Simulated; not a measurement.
A run of the program is set up as follows.

The input input.yaml:

```yaml
crystal:
  lattice:
    - [2.98806613, 0.0, 0.0]
    - [0.0, 2.98806613, 0.0]
    - [0.0, 0.0, 2.98806613]
  atoms:
    - { symbol: Ni, position: [0.0, 0.0, 0.0], spin: 1.0 }
    - { symbol: Ti, position: [0.5, 0.5, 0.5], spin: 1.0 }
hamiltonian:
  xc: rpbe
  pseudopotentials: { kind: paw }
magnetization:
  spin_polarized: true
kpoints:
  mp_grid: { grid: [9, 9, 9] }
scf:
  occupations: { method: fermi_dirac, width: 0.05 }
output:
  forces: true
  stress: true
  eigenvalues: true
relax:
  f_tol: 0.01
  max_steps: 40
  cell: { stress_tol: 0.05 }
```

Potentials or basis: built-in PAW.

Launch:

```console
$ dft run input.yaml --threads 2 --pin off --max-ram 5632MiB --backend cpu --events-out ev --progress --plain --runs-dir out
```

Problem. What does it give for the space group after relaxing (to 0.05 Å)?

Solution. Pm-3m (No. 221).

Problem. Estimate the relaxed volume.

Solution. 14.01 Å³/atom.

Problem. What does it give for the relaxed cell?

Solution. a = 3.038 Å, b = 3.038 Å, c = 3.038 Å, α = 90.00°, β = 90.00°, γ = 90.00°.

Problem. Predict the band gap on the k mesh.

Solution. None (metal or under the smearing width).

The path:
| step | energy change (eV) | largest force (eV/Å) | volume (Å³) |
| --- | --- | --- | --- |
| 1 | 0.0000 | 0.0000 | 26.68 |
| 2 | -0.0323 | 0.0000 | 27.96 |
| 3 | -0.0323 | 0.0000 | 28.03 |
| 4 | -0.0326 | 0.0000 | 28.03 |

Caveat: the plane-wave basis is chosen anew once the cell has moved, so the energies of steps on either side of that aren't comparable; the PAW data sets come from PBE, with cores solved anew for the run's functional, which leaves a small shift of forces and pressure; the starting moments weren't kept.

Run time: the RPBE cell relaxation behind this (2 atoms in its input) needed 9.8 s of wall time on 2 threads of Arm Neoverse V1, with a peak memory of 0.33 GiB. The host was shared with other jobs. The program was a development build.
